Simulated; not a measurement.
CuI, DFT, LDA, all-electron PAW with datasets made for the crystal, scalar-relativistic, run on 1 thread of Arm Neoverse V2 on a shared host.

The geometry is COD entry 9008867, unchecked; take it as a test cell. The listed cell was then made from it by scaling, straining or moving an atom.

Command: `dft run input.yaml --threads 1 --pin off --max-ram 4096MiB --backend cpu --events-out ev --progress --plain --runs-dir out`

```yaml
crystal:
  lattice:
    - [4.2810731731, 0.0, 0.0]
    - [-2.1405365866, 3.7075181234, 0.0]
    - [0.0, 0.0, 7.0424146736]
  atoms:
    - { symbol: Cu, position: [0.3333333333, 0.6666666667, 0.0] }
    - { symbol: Cu, position: [0.6666666667, 0.3333333333, 0.5] }
    - { symbol: I, position: [0.3333333333, 0.6666666667, 0.385] }
    - { symbol: I, position: [0.6666666667, 0.3333333333, 0.885] }
kpoints:
  mp_grid: { grid: [10, 10, 5] }
scf:
  occupations: { method: fermi_dirac, width: 0.05 }
hamiltonian:
  xc: lda
  pseudopotentials: { kind: all_electron, datasets: crystal }
output:
  forces: true
  stress: true
  eigenvalues: true
  efg: { contact_densities: true }
```

Question: How large is the problem that the program sets up?

Answer: 42 irreducible k-points, 809 plane waves at Γ, 22 bands.

Question: About how long does it take, and how much memory does it use?

Answer: 33 s of wall time for 11 SCF iterations, with a peak of 0.81 GiB. Times on shared machines scatter by tens of per cent.

Question: And the same cell and mesh by PAW with the default files, asked for forces, stress, eigenvalues, efg, write_density, write_potential, elf, on the same hardware?

Answer: 27 s, peak memory 0.47 GiB.
